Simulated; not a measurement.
# B2W (P6/mmm): settings compared

The runs below take B2W through band structure, with revPBE, BLYP.

Program: an electronic-structure code. These are calculated values, not measurements. Logs are shortened: lines on timing, memory, paths and dates and some standing lists are left out, and cuts for length are marked.

### Step 1. The structure

The structure is hexagonal, space group P6/mmm (No. 191). The conventional cell has a = 3.020 Å, b = 3.020 Å, c = 3.050 Å, α = 90.00°, β = 90.00°, γ = 120.00°. Around W (site symmetry 6/mmm) lie 12 B at 2.32 Å. B (site symmetry -6m2) is surrounded by 3 B at 1.74 Å.

### Step 2. Band structure, revPBE

Input file input.yaml:

```yaml
crystal:
  lattice:
    - [3.02, 0.0, 0.0]
    - [-1.51, 2.6153967194, 0.0]
    - [0.0, 0.0, 3.05]
  atoms:
    - { symbol: W, position: [0.0, 0.0, 0.0] }
    - { symbol: B, position: [0.6666666667, 0.3333333333, 0.5] }
    - { symbol: B, position: [0.3333333333, 0.6666666667, 0.5] }
hamiltonian:
  xc: revpbe
  pseudopotentials: { kind: paw }
kpoints:
  mp_grid: { grid: [10, 10, 9] }
  band_path:
    path:
      - [[0.0, 0.0, 0.0], [0.5, 0.0, 0.0], [0.3333333333, 0.3333333333, 0.0], [0.0, 0.0, 0.0], [0.0, 0.0, 0.5], [0.5, 0.0, 0.5], [0.3333333333, 0.3333333333, 0.5], [0.0, 0.0, 0.5]]
      - [[0.5, 0.0, 0.5], [0.5, 0.0, 0.0]]
      - [[0.3333333333, 0.3333333333, 0.0], [0.3333333333, 0.3333333333, 0.5]]
    npoints: 14
scf:
  occupations: { method: fermi_dirac, width: 0.05 }
  n_extra_bands: 7
output:
  forces: true
  stress: true
  eigenvalues: true
  fatbands: true
  write_density: true
  write_potential: true
  elf: true
  volumetric_format: npy
```

Potentials or basis: built-in PAW.

Launch:

```sh
$ dft run input.yaml --threads 2 --pin off --max-ram 5632MiB --backend cpu --events-out ev --progress --plain --runs-dir out
```

Standard output:

```text
Warning: RAYON_NUM_THREADS=2 ignored (pool sized by the plan → 2); use --threads N
scf.n_extra_bands = 7 over 10 filled bands (N_el = 20.0): the run solves 17 bands
Engine: dft, x86_64-unknown-linux-gnu
Pseudopotentials: kind: paw
Pseudopotential: W, paw, valence charge 14, recommended cutoff 420 eV (normal), W.paw
Pseudopotential: B, paw, valence charge 3, recommended cutoff 420 eV (normal), B.paw
Functional definition: revPBE
  parameter kappa = 1.245
  parameter beta = 0.06672455060314922
  exchange = pbe_x(kappa = kappa, mu = beta*pi^2/3)
  correlation = pbe_c(beta = beta)
Crystal: 3 atoms, lattice volume = 24.090 Å³
Basis set: ecut = 420 eV, 467 PW (Γ), exchange–correlation on 48×48×48 points (8 copies of the dense FFT grid, shifted against one another)
Bands: 17, of which v1, the nominal top of the filled ones, is band 10 counted from 1 (9 counted from 0)
Symmetry: 24 space group operations
Space group: P6/mmm (ITA 191), of the structure as read, at distance tolerance 2.9e-5 Å
k-points: 70 of 900
Non-local potential: W, projectors of the file, l = 0: 3, l = 1: 2, l = 2: 2, l = 3: 1
Non-local potential: B, projectors of the file, l = 0: 2, l = 1: 2, l = 2: 1
PAW form: soft (Blöchl's): semilocal exchange-correlation on the pseudo side does not see the compensation charge
PAW frozen core: W, regenerated for the run's functional, and the local potential with it (the file was generated under x = pbe(κ = 0.804, μ = 0.2195149727645171), c = pbe(β = 0.06672455060314922))
PAW frozen core: B, regenerated for the run's functional, and the local potential with it (the file was generated under x = pbe(κ = 0.804, μ = 0.2195149727645171), c = pbe(β = 0.06672455060314922))
PAW one-centre angular grid: W, 590 points (default); XC on 64 Gauss nodes
PAW one-centre angular grid: B, 110 points (default); XC on 64 Gauss nodes
Initial density: superposition of atomic densities (neutral atoms: chi_scale 0, normalization atom), corrected by the library's trained network
Initial wavefunctions: pseudopotential atomic-orbital guess
Functional: x = revpbe(κ = 1.245, μ = 0.2195149727645171), c = pbe(β = 0.06672455060314922)
SCF iter   1: F=—  HF=-10707.134997 eV  |F-HF|=—  |Δ(HF+E_count)|=         —  Δρ=3.50e-3  dr2=1.09e-3  ethr=1.77e-3  ⟨swp⟩=5.6  Hψ=6201  notcnv=0  defer=38
preconditioner: auto → none  [metal: Δε(μ)=0.012 eV  Ē_g=12.987 eV  σ=0.050 eV  W_gap=0.06  n_scr=8 (ndim 8)  ℏωp=26.2 eV  f_vac=0.000  D(μ)=1.20/eV (n_scr^D=8)  sad-step TF]
SCF iter   2: F=—  HF=-10707.135210 eV  |F-HF|=—  |Δ(HF+E_count)|=   2.13e-4  Δρ=2.10e-3  dr2=4.49e-4  ethr=5.43e-6  ⟨swp⟩=1.3  Hψ=1843  notcnv=0  defer=51
SCF iter   3: F=—  HF=-10707.135266 eV  |F-HF|=—  |Δ(HF+E_count)|=   5.60e-5  Δρ=1.36e-4  dr2=2.42e-6  ethr=2.24e-6  ⟨swp⟩=1.4  Hψ=1173  notcnv=0  defer=51
SCF iter   4: F=—  HF=-10707.135270 eV  |F-HF|=—  |Δ(HF+E_count)|=   3.99e-6  Δρ=2.42e-5  dr2=6.55e-8  ethr=1.21e-8  ⟨swp⟩=2.3  Hψ=1739  notcnv=0  defer=51
iter 5 did not close the SCF: its close was put off for the readings that it lacked (scf_convergence_deferred on its scf_iter line)
SCF iter   5: F=-10707.135270 eV  HF=-10707.135270 eV  |F-HF|=2.42e-9  |Δ(HF+E_count)|=   1.36e-8  Δρ=5.39e-6  dr2=5.60e-9  ethr=3.28e-10  ⟨swp⟩=2.0  Hψ=1768  notcnv=0  defer=51
SCF iter   6: F=-10707.135270 eV  HF=-10707.135270 eV  |F-HF|=1.20e-10  |Δ(HF+E_count)|=  5.64e-11  Δρ=1.07e-6  dr2=2.01e-10  ethr=2.80e-11  ⟨swp⟩=8.5  Hψ=6751  notcnv=0
SCF 1 converged in 6 iterations: F = -10707.135270 eV  dr2 = 2.01e-10
NSCF: frozen V_eff on 129 k-points
SCF converged after 6 iterations
Free energy (F): -10707.135270 eV
Harris-Foulkes:  -10707.135270 eV  (|F-HF|=1.20e-10)
Internal energy: -10707.125734 eV  (E = F + TS)
E sigma→0 (E₀):  -10707.130502 eV
Entropy (-TS):   -0.009536 eV (-3.179 meV/atom)
Fermi energy:    22.979355 eV
--- Per-component energies (eV) ---
  E_band       = -14.593965
  E_kinetic    = 566.220886
  E_local      = -626.862117  (includes V_loc(G=0)·N_el)
  E_nonlocal   = 21.944707
  E_hartree    = 238.969986
  E_xc         = -337.490819
  E_vxc        = -323.045489  (∫ρ·V_xc dr)
  E_paw        = -8731.169660  (= ΣΔE_a)
  E_vpaw       = -130.791773  (= ΣTr[D̂ρ^β])
  E_aug_tail   = -0.000066  (compensation charges beyond the density's cutoff)
  E_ewald      = -1838.708337
  E_core_change = -0.030314  (= ΣΔE_core)
  E_smearing   = -0.009536  (= −TS)
  E_closure    = -0.000000  (closes the sum)
  Σ components = -10707.135270   (vs F -10707.135270, Δ=0.00e0)
--- Forces (eV/Å), atoms counted from 1 ---
  atom   1  W     -0.00000000     0.00000000     0.00000000
  atom   2  B     -0.00000000     0.00000000     0.00000000
  atom   3  B      0.00000000    -0.00000000    -0.00000000
  max |Σ_I F_I| component: 5.55e-17 eV/Å
--- Stress (GPa, compression-positive) ---
       36.062851      -0.000000      -0.000000
       -0.000000      36.062851      -0.000000
       -0.000000      -0.000000      52.111308
  P = ⅓ Tr σ = 41.4123 GPa (414.123 kbar)
--- Band table (eV; the first three rows and the last of 70) ---
  k-point 0: bands = ["-52.1359", "-16.5109", "-16.2500", "-16.2500", "6.1428", "16.6786", "16.6786", "16.7795", "19.2220", "23.3693", "23.3693", "26.3556", "26.3556", "26.4480", "26.4480", "26.6266", "30.6462"]
  k-point 1: bands = ["-52.1339", "-16.5633", "-16.2453", "-16.2453", "6.3993", "16.1737", "16.8552", "16.8552", "19.6928", "22.3447", "22.3447", "25.7471", "25.7471", "26.5853", "27.8608", "27.8608", "30.6450"]
  k-point 2: bands = ["-52.1287", "-16.6939", "-16.2335", "-16.2335", "7.1258", "14.8314", "17.3814", "17.3814", "20.8047", "20.9230", "20.9230", "24.2974", "24.2974", "26.4822", "30.4073", "30.4073", "30.6415"]
  k-point 69: bands = ["-52.0786", "-16.7912", "-16.6660", "-16.5553", "10.6256", "11.5800", "15.3747", "16.6447", "16.7719", "24.7447", "26.7604", "26.9071", "27.3139", "28.6197", "28.6458", "31.7204", "32.4844"]
```

Run time: 1.6 s. Hardware: 2 threads of Intel Xeon Platinum 8375C at 2.90GHz (Ice Lake), shared host; peak memory 0.39 GiB.

What came out:

- Free energy: -10707.1353 eV
- Pressure: 41.4 GPa
- Band gap on the k mesh: none (metal or under the smearing width)

Levels at the corners of the path, in eV from the Fermi level:
```csv
point,band 7,band 8,band 9,band 10,band 11,band 12,band 13,band 14
Γ,-6.30,-6.20,-3.76,0.39,0.39,3.38,3.38,3.47
M,-6.45,-6.42,-5.54,-0.64,1.45,1.49,2.32,5.71
K,-10.82,-4.91,-4.91,-0.98,-0.98,-0.52,7.78,7.78
Γ,-6.30,-6.20,-3.76,0.39,0.39,3.38,3.38,3.47
A,-3.71,-3.71,-2.99,-2.99,-2.70,-2.70,0.80,3.31
L,-8.19,-8.05,-5.12,2.08,2.14,3.17,5.20,5.46
H,-7.46,-6.22,-6.22,1.79,3.58,4.94,4.94,4.96
A,-3.71,-3.71,-2.99,-2.99,-2.70,-2.70,0.80,3.31
L,-8.19,-8.05,-5.12,2.08,2.14,3.17,5.20,5.46
M,-6.45,-6.42,-5.54,-0.64,1.45,1.49,2.32,5.71
K,-10.82,-4.91,-4.91,-0.98,-0.98,-0.52,7.78,7.78
H,-7.46,-6.22,-6.22,1.79,3.58,4.94,4.94,4.96
```

Caveat: the pressure on the cell as given is tens of GPa; spin-orbit coupling is left out, which moves the levels of the heavy elements; the PAW data sets come from PBE, with cores solved anew for the run's functional, which leaves a small shift of forces and pressure.

### Step 3. Band structure, BLYP

Edit input.yaml of step 2 so:

```diff
@@ -10,3 +10,3 @@
 hamiltonian:
-  xc: revpbe
+  xc: blyp
   pseudopotentials: { kind: paw }
@@ -27,6 +27,2 @@
   eigenvalues: true
-  fatbands: true
-  write_density: true
-  write_potential: true
-  elf: true
-  volumetric_format: npy
+  fatbands: false
```

Potentials or basis: built-in PAW.

Launch:

```sh
$ dft run input.yaml --threads 2 --pin off --max-ram 5632MiB --backend cpu --events-out ev --progress --plain --runs-dir out
```

Standard output:

```text
Warning: RAYON_NUM_THREADS=2 ignored (pool sized by the plan → 2); use --threads N
scf.n_extra_bands = 7 over 10 filled bands (N_el = 20.0): the run solves 17 bands
Engine: dft, x86_64-unknown-linux-gnu
Pseudopotentials: kind: paw
Pseudopotential: W, paw, valence charge 14, recommended cutoff 420 eV (normal), W.paw
Pseudopotential: B, paw, valence charge 3, recommended cutoff 420 eV (normal), B.paw
Functional definition: BLYP
  parameter beta = 0.0042
  parameter a = 0.04918
  parameter b = 0.132
  parameter c = 0.2533
  parameter d = 0.349
  exchange = b88_x(beta = beta)
  correlation = lyp_c(a = a, b = b, c = c, d = d)
Crystal: 3 atoms, lattice volume = 24.090 Å³
Basis set: ecut = 420 eV, 467 PW (Γ), exchange–correlation on 48×48×48 points (8 copies of the dense FFT grid, shifted against one another)
Bands: 17, of which v1, the nominal top of the filled ones, is band 10 counted from 1 (9 counted from 0)
Symmetry: 24 space group operations
Space group: P6/mmm (ITA 191), of the structure as read, at distance tolerance 2.9e-5 Å
k-points: 70 of 900
Non-local potential: W, projectors of the file, l = 0: 3, l = 1: 2, l = 2: 2, l = 3: 1
Non-local potential: B, projectors of the file, l = 0: 2, l = 1: 2, l = 2: 1
PAW form: soft (Blöchl's): semilocal exchange-correlation on the pseudo side does not see the compensation charge
PAW frozen core: W, regenerated for the run's functional, and the local potential with it (the file was generated under x = pbe(κ = 0.804, μ = 0.2195149727645171), c = pbe(β = 0.06672455060314922))
PAW frozen core: B, regenerated for the run's functional, and the local potential with it (the file was generated under x = pbe(κ = 0.804, μ = 0.2195149727645171), c = pbe(β = 0.06672455060314922))
PAW one-centre angular grid: W, 590 points (default); XC on 64 Gauss nodes
PAW one-centre angular grid: B, 110 points (default); XC on 64 Gauss nodes
Initial density: superposition of atomic densities (neutral atoms: chi_scale 0, normalization atom), corrected by the library's trained network
Initial wavefunctions: pseudopotential atomic-orbital guess
Functional: x = b88, c = lyp
SCF iter   1: F=—  HF=-10720.709730 eV  |F-HF|=—  |Δ(HF+E_count)|=         —  Δρ=1.25e-2  dr2=3.61e-2  ethr=1.77e-3  ⟨swp⟩=5.7  Hψ=6172  notcnv=0  defer=38
preconditioner: auto → none  [metal: Δε(μ)=0.029 eV  Ē_g=12.846 eV  σ=0.050 eV  W_gap=0.14  n_scr=8 (ndim 8)  ℏωp=26.2 eV  f_vac=0.000  D(μ)=1.14/eV (n_scr^D=8)  sad-step TF]
SCF iter   2: F=—  HF=-10720.703895 eV  |F-HF|=—  |Δ(HF+E_count)|=   5.83e-3  Δρ=8.20e-3  dr2=1.76e-2  ethr=1.81e-4  ⟨swp⟩=1.6  Hψ=1835  notcnv=0  defer=74
SCF iter   3: F=—  HF=-10720.698734 eV  |F-HF|=—  |Δ(HF+E_count)|=   5.16e-3  Δρ=6.74e-4  dr2=1.18e-4  ethr=8.80e-5  ⟨swp⟩=2.1  Hψ=1837  notcnv=0  defer=74
SCF iter   4: F=—  HF=-10720.698725 eV  |F-HF|=—  |Δ(HF+E_count)|=   8.89e-6  Δρ=1.41e-4  dr2=5.84e-6  ethr=5.88e-7  ⟨swp⟩=2.5  Hψ=1688  notcnv=0  defer=74
SCF iter   5: F=—  HF=-10720.698728 eV  |F-HF|=—  |Δ(HF+E_count)|=   2.59e-6  Δρ=2.32e-5  dr2=8.37e-8  ethr=2.92e-8  ⟨swp⟩=2.7  Hψ=1655  notcnv=0  defer=74
SCF iter   6: F=-10720.698728 eV  HF=-10720.698728 eV  |F-HF|=1.18e-9  |Δ(HF+E_count)|=   3.74e-8  Δρ=5.71e-6  dr2=4.30e-9  ethr=4.18e-10  ⟨swp⟩=6.6  Hψ=5043  notcnv=0
SCF 1 converged in 6 iterations: F = -10720.698728 eV  dr2 = 4.30e-9
NSCF: frozen V_eff on 129 k-points
SCF converged after 6 iterations
Free energy (F): -10720.698728 eV
Harris-Foulkes:  -10720.698728 eV  (|F-HF|=1.18e-9)
Internal energy: -10720.689354 eV  (E = F + TS)
E sigma→0 (E₀):  -10720.694041 eV
Entropy (-TS):   -0.009373 eV (-3.124 meV/atom)
Fermi energy:    23.368309 eV
--- Per-component energies (eV) ---
  E_band       = -6.188867
  E_kinetic    = 568.362043
  E_local      = -632.423844  (includes V_loc(G=0)·N_el)
  E_nonlocal   = 24.585476
  E_hartree    = 240.240313
  E_xc         = -330.701062
  E_vxc        = -314.852610  (∫ρ·V_xc dr)
  E_paw        = -8752.235415  (= ΣΔE_a)
  E_vpaw       = -132.340137  (= ΣTr[D̂ρ^β])
  E_aug_tail   = -0.000063  (compensation charges beyond the density's cutoff)
  E_ewald      = -1838.708337
  E_core_change = 0.191535  (= ΣΔE_core)
  E_smearing   = -0.009373  (= −TS)
  E_closure    = -0.000000  (closes the sum)
  Σ components = -10720.698728   (vs F -10720.698728, Δ=0.00e0)
--- Forces (eV/Å), atoms counted from 1 ---
  atom   1  W     -0.00000000    -0.00000000     0.00000000
  atom   2  B     -0.00000000     0.00000000     0.00000000
  atom   3  B      0.00000000    -0.00000000    -0.00000000
  max |Σ_I F_I| component: 3.70e-17 eV/Å
--- Stress (GPa, compression-positive) ---
       41.566284      -0.000000      -0.000000
       -0.000000      41.566284      -0.000000
       -0.000000      -0.000000      63.483256
  P = ⅓ Tr σ = 48.8719 GPa (488.719 kbar)
--- Band table (eV; the first three rows and the last of 70) ---
  k-point 0: bands = ["-51.8067", "-16.1885", "-15.9280", "-15.9280", "6.7419", "17.0819", "17.0819", "17.3500", "19.6597", "23.7239", "23.7239", "26.5870", "26.5870", "26.9729", "26.9729", "27.1700", "30.8151"]
  k-point 1: bands = ["-51.8047", "-16.2395", "-15.9234", "-15.9234", "6.9954", "16.7332", "17.2570", "17.2570", "20.1400", "22.7494", "22.7494", "26.0027", "26.0027", "27.1141", "28.3279", "28.3279", "30.8389"]
  k-point 2: bands = ["-51.7997", "-16.3664", "-15.9119", "-15.9119", "7.7134", "15.3894", "17.7779", "17.7779", "21.2436", "21.3607", "21.3607", "24.5976", "24.5976", "26.9774", "30.8153", "30.8153", "30.8935"]
  k-point 69: bands = ["-51.7501", "-16.4608", "-16.3370", "-16.2283", "11.1157", "12.0573", "15.8756", "17.1724", "17.3183", "25.0694", "27.0815", "27.4441", "27.6337", "28.9313", "28.9396", "32.1347", "32.7438"]
```

bands.tsv:

```text
# k_distance	band_0	band_1	band_2	band_3	band_4	band_5	band_6	band_7	band_8	band_9	band_10	band_11	band_12	band_13	band_14	band_15	band_16
# fermi_ev = 23.368309
# lock_threshold_ev = 1e-6
[... 144 lines left out ...]
9.432803	-75.119080	-39.797131	-39.662104	-39.662104	-11.737687	-11.737687	-7.796309	-6.026756	-6.026756	1.387389	3.898973	3.898973	4.343714	5.372888	5.372888	9.713803	9.713803
9.506377	-75.118087	-39.819545	-39.658617	-39.658617	-11.804135	-11.804135	-7.554472	-6.053841	-6.053841	1.574846	4.009732	4.301525	4.301525	5.213793	5.213793	9.524345	9.524345
9.579951	-75.117474	-39.833415	-39.656461	-39.656461	-11.845160	-11.845160	-7.398905	-6.069244	-6.069244	1.697073	3.802926	4.623904	4.623904	5.054715	5.054715	9.393851	9.393851
9.653524	-75.117262	-39.838102	-39.655725	-39.655725	-11.859025	-11.859025	-7.345030	-6.074152	-6.074152	1.739473	3.733085	4.857168	4.857168	4.879437	4.879437	9.347095	9.347095
```

It took 1.4 s on 2 threads of Intel Xeon Platinum 8375C at 2.90GHz (Ice Lake), shared host; peak memory 0.37 GiB.

Results:

- Free energy: -10720.6987 eV
- Pressure: 48.9 GPa
- Band gap on the k mesh: none (metal or under the smearing width)

Levels at the corners of the path, in eV from the Fermi level:
```csv
point,band 7,band 8,band 9,band 10,band 11,band 12,band 13,band 14
Γ,-6.29,-6.02,-3.71,0.36,0.36,3.22,3.22,3.60
M,-6.40,-6.25,-5.52,-0.64,1.36,1.48,2.22,6.03
K,-10.64,-4.88,-4.88,-0.96,-0.96,-0.52,7.61,7.61
Γ,-6.29,-6.02,-3.71,0.36,0.36,3.22,3.22,3.60
A,-3.64,-3.64,-3.06,-3.06,-2.66,-2.66,0.74,3.36
L,-8.15,-7.90,-4.93,1.98,2.05,3.37,5.19,5.29
H,-7.35,-6.07,-6.07,1.74,3.73,4.86,4.86,4.88
A,-3.64,-3.64,-3.06,-3.06,-2.66,-2.66,0.74,3.36
L,-8.15,-7.90,-4.93,1.98,2.05,3.37,5.19,5.29
M,-6.40,-6.25,-5.52,-0.64,1.36,1.48,2.22,6.03
K,-10.64,-4.88,-4.88,-0.96,-0.96,-0.52,7.61,7.61
H,-7.35,-6.07,-6.07,1.74,3.73,4.86,4.86,4.88
```

Caveat: the pressure on the cell as given is tens of GPa; spin-orbit coupling is left out, which moves the levels of the heavy elements; the PAW data sets come from PBE, with cores solved anew for the run's functional, which leaves a small shift of forces and pressure.
